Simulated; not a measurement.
## ZnS with Se replacing S, one structure, two calculations

Cell: a supercell of ZnS (space group P6_3mc) built from a COD entry, with the ions relaxed around the defect (PBE).

Space group P3m1 (No. 156); a = 7.6454, c = 12.5200 Å, γ = 120.00°.

```
site  Wyckoff  site symmetry       x       y       z
 Zn1       1a            3m.  0.0000  0.0000  0.9920
 Zn2       3d            .m.  0.0002  0.5001  0.0001
 Zn5       1a            3m.  0.0000  0.0000  0.4995
 Zn6       3d            .m.  0.9998  0.4999  0.5012
 Zn9       3d            .m.  0.1714  0.3429  0.2526
Zn11       1c            3m.  0.6667  0.3333  0.2512
Zn13       3d            .m.  0.3339  0.1670  0.7491
Zn14       1b            3m.  0.3333  0.6667  0.7505
  Se       1a            3m.  0.0000  0.0000  0.1860
 S18       3d            .m.  0.9991  0.4995  0.1872
 S21       1a            3m.  0.0000  0.0000  0.6868
 S22       3d            .m.  0.0005  0.5002  0.6875
 S25       3d            .m.  0.1674  0.3347  0.4392
 S27       1c            3m.  0.6667  0.3333  0.4384
 S29       3d            .m.  0.3357  0.1679  0.9359
 S30       1b            3m.  0.3333  0.6667  0.9378
```

One atom of each set is listed.

First run. The numbers come from a DFT calculation (PBE, plane waves and PAW, scalar-relativistic, 420 eV cutoff, Γ-centred 3×3×2 k-points, Fermi–Dirac smearing 0.01 eV).

```tsv
site	V_zz (10²¹ V/m²)	η
Zn1	0.91	0.00
Zn2	-0.15	0.04
Zn6	0.044	0.21
Zn9	0.49	0.38
Zn11	-0.12	0.00
Zn13	0.19	0.28
Zn14	-0.080	0.00
Se	1.19	0.00
S18	-1.16	0.58
S21	0.077	0.00
S22	0.20	0.87
S25	0.40	0.83
S29	0.54	0.77
S30	0.25	0.00
```

Second run. The same atoms and settings, except that the functional is r2SCAN and the cutoff is 500 eV.

Question: What does the second run give?

Answer: 

```json
{"site": "Zn1", "V_zz": "0.96", "η": "0.00", "change of V_zz": "+0.05"}
{"site": "Zn2", "V_zz": "-0.15", "η": "0.02", "change of V_zz": "0.00"}
{"site": "Zn6", "V_zz": "0.045", "η": "0.34", "change of V_zz": "0.00"}
{"site": "Zn9", "V_zz": "0.53", "η": "0.38", "change of V_zz": "+0.04"}
{"site": "Zn11", "V_zz": "-0.12", "η": "0.00", "change of V_zz": "0.00"}
{"site": "Zn13", "V_zz": "0.19", "η": "0.21", "change of V_zz": "0.00"}
{"site": "Zn14", "V_zz": "-0.071", "η": "0.00", "change of V_zz": "+0.01"}
{"site": "Se", "V_zz": "1.11", "η": "0.00", "change of V_zz": "-0.08"}
{"site": "S18", "V_zz": "-1.12", "η": "0.58", "change of V_zz": "+0.04"}
{"site": "S21", "V_zz": "0.045", "η": "0.00", "change of V_zz": "-0.03"}
{"site": "S22", "V_zz": "-0.19", "η": "0.97", "change of V_zz": "–"}
{"site": "S25", "V_zz": "0.39", "η": "0.83", "change of V_zz": "-0.01"}
{"site": "S29", "V_zz": "0.53", "η": "0.75", "change of V_zz": "-0.01"}
{"site": "S30", "V_zz": "0.26", "η": "0.00", "change of V_zz": "+0.01"}
```

The largest change of V_zz along a kept axis is on Se, from 1.19 to 1.11. In per cent, |V_zz| changes by +5 on Zn, -7 on Se, -4 to -2 on S (all sites that start above 0.5). On S22 the largest principal value lies along another axis in the second run, so the two V_zz can't be compared directly. The table leaves out 2 of the 16 sites, with |V_zz| up to 0.31; their tensors move by 0.01 at most along any direction. The statements above cover all sites.

The defect repeats with the cell of 32 atoms, so it feels its images: sites between two images don't show the values beside a lone defect, and zeros or small values of η there can come from the images' arrangement. S and Zn carry a gradient in the pure host already, so the values there aren't the defect's effect alone. The relaxation keeps the site symmetry 3m of the start, so the impurity can move only along its axis; a start off the site could end lower.
For the second run: With these PAW files V_zz is typically within 2 to 3 % of all-electron values, but misses above 10 % occur on Zn.

Of two timed runs behind this (inputs of 32 atoms), the shorter took 3.4 min of wall time and the longer 3.6 min, on one thread of Intel Xeon Platinum 8259CL (Skylake/Cascade Lake). Launch command: `dft run input.yaml --threads 1 --pin off --max-ram 3072MiB --backend cpu --events-out ev --progress --plain --runs-dir out`. The machines were shared with other jobs. The program was a development build.
